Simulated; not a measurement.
# Hf3Ge (I4/mmm): equation of state

How stiff is Hf3Ge in PBEsol, and what volume does it want? The cell is scaled to several volumes.

Program: an electronic-structure code. These are calculated values, not measurements. Logs are shortened: lines on timing, memory, paths and dates and some standing lists are left out, and cuts for length are marked.

### 1 The structure

The structure is tetragonal, space group I4/mmm (No. 139). Conventional cell: a = 4.188 Å, b = 4.188 Å, c = 9.276 Å, α = 90.00°, β = 90.00°, γ = 90.00°. Hf (site symmetry 4/mmm) has 4 Ge at 2.96 Å and 8 Hf at 3.12 Å as nearest neighbours. Hf (site symmetry -4m2) has 8 Hf at 2.96 to 3.12 Å and 4 Ge at 3.12 Å as nearest neighbours. Ge (site symmetry 4/mmm) is surrounded by 12 Hf at 2.96 to 3.12 Å.

The cell comes from a database or a generator and needn't be the stable form of this composition.

### 2 Equation of state, PBEsol

Potentials or basis: all-electron LAPW, scalar-relativistic.

This step only gathers the single runs of the series.

What came out:

| Property | Result |
| --- | --- |
| Equilibrium volume | 19.52 Å³/atom |
| Bulk modulus at fixed shape and positions | 122 GPa |
| Pressure derivative of the bulk modulus | 3.9 |

Energy against volume, from the lowest point:
| volume (Å³/atom) | energy (meV/atom) |
| --- | --- |
| 19.116 | 3.31 |
| 19.523 | 0.00 |
| 19.930 | 3.15 |
| 20.337 | 12.13 |
| 20.743 | 26.38 |
| 21.150 | 45.41 |
| 21.557 | 68.76 |

Caveat: the cell was scaled at fixed shape and fractional positions, which overstates the stiffness of a crystal with free parameters, most of all of layers and chains. Spin-orbit coupling is left out, which matters for the levels of Hf.

Run time: the PBEsol equation of state behind this (4 atoms in its input) took 7.9 min of wall time on 2 threads of Arm Neoverse V2. The host was shared, and the program was a development build.
